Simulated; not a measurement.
## NaBF₄: a ladder of calculations

Cell of run 1: a structure deposited in the COD.

```cif
data_NaBF4
_symmetry_space_group_name_H-M 'Cmcm'
_symmetry_Int_Tables_number 63
_cell_length_a 6.8368
_cell_length_b 6.2619
_cell_length_c 6.7916
_cell_angle_alpha 90.000
_cell_angle_beta 90.000
_cell_angle_gamma 90.000
loop_
_atom_site_label
_atom_site_type_symbol
_atom_site_symmetry_multiplicity
_atom_site_Wyckoff_symbol
_atom_site_fract_x
_atom_site_fract_y
_atom_site_fract_z
Na Na 4 c 0.5000 0.1552 0.2500
B B 4 c 0.5000 0.6608 0.2500
F5 F 8 f 0.5000 0.7920 0.0846
F9 F 8 g 0.1644 0.0312 0.2500
```

One atom of each set is listed; the run and its k-mesh use a cell of 12 atoms with edges of 4.64, 4.64, 6.79 Å.

Relaxed positions (PBE, cell held):

Na (0.5000, 0.1523, 0.2500)
B (0.5000, 0.6559, 0.2500)
F5 (0.5000, 0.7892, 0.0821)
F9 (0.1675, 0.0248, 0.2500)

All runs are DFT with the program (plane waves and PAW, scalar-relativistic unless spin–orbit coupling is named, Γ-centred meshes, Fermi–Dirac smearing where given) in this cell.

Run 1: PBE, atoms as given; 420 eV, 5×5×3 k-points, smearing 0.02 eV.
Run 2: PBE, atoms relaxed; 420 eV, 5×5×3 k-points, smearing 0.02 eV.
Run 3: r2SCAN, at the relaxed atoms; 500 eV, 5×5×3 k-points, smearing 0.02 eV.

```json
{"run": "1", "Na V_zz (η)": "-0.51 (0.26)", "F5 V_zz (η)": "14.39 (0.10)", "F9 V_zz (η)": "13.81 (0.18)"}
{"run": "2", "Na V_zz (η)": "?", "F5 V_zz (η)": "?", "F9 V_zz (η)": "?"}
{"run": "3", "Na V_zz (η)": "-0.58 (0.43)", "F5 V_zz (η)": "14.93 (0.09)", "F9 V_zz (η)": "14.36 (0.18)"}
```

V_zz in 10²¹ V/m²; 3 of the 4 sets of like atoms are followed.

Question: Estimate the row of run 2.

Answer: Na: -0.51 (0.32); F5: 14.92 (0.10); F9: 14.34 (0.18). It lies nearest to run 3, from whose tensors on these sites it differs by 0.08 at most (largest principal value of the difference, on Na). Taken one at a time, the positions of the atoms (as given or relaxed) move the tensors on these sites by up to 0.57 (largest principal value of the change, on F9), the functional (r2SCAN with its higher cutoff) by 0.08 (Na).

In runs 1, 3 the atoms aren't at the calculated equilibrium (largest force 0.99, 0.36 eV/Å). The cell isn't the equilibrium one in run 1 (calculated pressure 5 GPa), and the entry's cell may itself be off.

Run times: 3 timed runs behind this (inputs of 12 atoms) took 12 to 31 s of wall time each, on one thread of Arm Neoverse V1. Launch command: `dft run input.yaml --threads 1 --pin off --max-ram 2560MiB --backend cpu --events-out ev --progress --plain --runs-dir out`. The hosts were shared with other jobs. The program was a development build.
